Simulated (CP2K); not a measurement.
Runs of CP2K 2026.2 on NbB2. The structure is hexagonal, space group P6/mmm (No. 191). The conventional cell has a = 3.086 Å, b = 3.086 Å, c = 3.306 Å, α = 90.00°, β = 90.00°, γ = 120.00°. Around Nb (site symmetry 6/mmm) lie 12 B at 2.43 Å. B (site symmetry -6m2) has 3 B at 1.78 Å as nearest neighbours. 

```csv
task,level,potentials or basis,cell,EPS_DEFAULT,NGRIDS,points a segment of the path (NPOINTS),bands added on the path,gap on the mesh (eV),pressure (GPa)
single point,PBEsol,"POTENTIAL_UZH Nb GTH-PBE-q13, B GTH-PBE-q3; TZVP-MOLOPT-PBE-GTH basis",as given,1.0E-10,5,-,-,none,3.5
band structure,PBEsol,"POTENTIAL_UZH Nb GTH-PBE-q13, B GTH-PBE-q3; TZVP-MOLOPT-PBE-GTH basis",as given,1.0E-9,5,8,6,none,3.4
single point,PBEsol,"POTENTIAL_UZH Nb GTH-PBE-q13, B GTH-PBE-q3; TZVP-MOLOPT-PBE-GTH basis","atoms moved at random, drawn with an rms of 0.05 Å",1.0E-10,4,-,-,none,4.1
band structure,LDA,"GTH_POTENTIALS Nb GTH-PADE-q13, B GTH-PADE-q3; TZVP-MOLOPT-PBE-GTH basis",as given,1.0E-10,5,8,6,none,(a)
```

Alike in all rows: no spin polarisation; k mesh 10 × 10 × 8; smearing fermi-dirac 0.05 eV.

Question: Fill in the values left out.

Answer: (a) -9.8.

Caveats: the basis of atomic orbitals isn't converged, which shifts pressures, moduli and gaps; the potentials were made for another functional, which shifts forces and pressure (some runs).

A k mesh can miss the band edges, and the runs leave out spin-orbit coupling on Nb.

A gap of «none» marks a metal or a gap under the smearing width.

Wall-clock times with 3 atoms in the input: PBEsol band structure, 83 s; LDA band structure, 1.7 min; PBEsol single point (2 runs), 94 s to 2.5 min each. They ran on one thread of Intel Xeon 6975P-C (Granite Rapids). Launch command of the longest: `OMP_NUM_THREADS=1 cp2k.psmp -i nbb2_scf.inp -o nbb2_scf.out`. This isn't a like-for-like benchmark. The hosts were shared, so the times are rough.
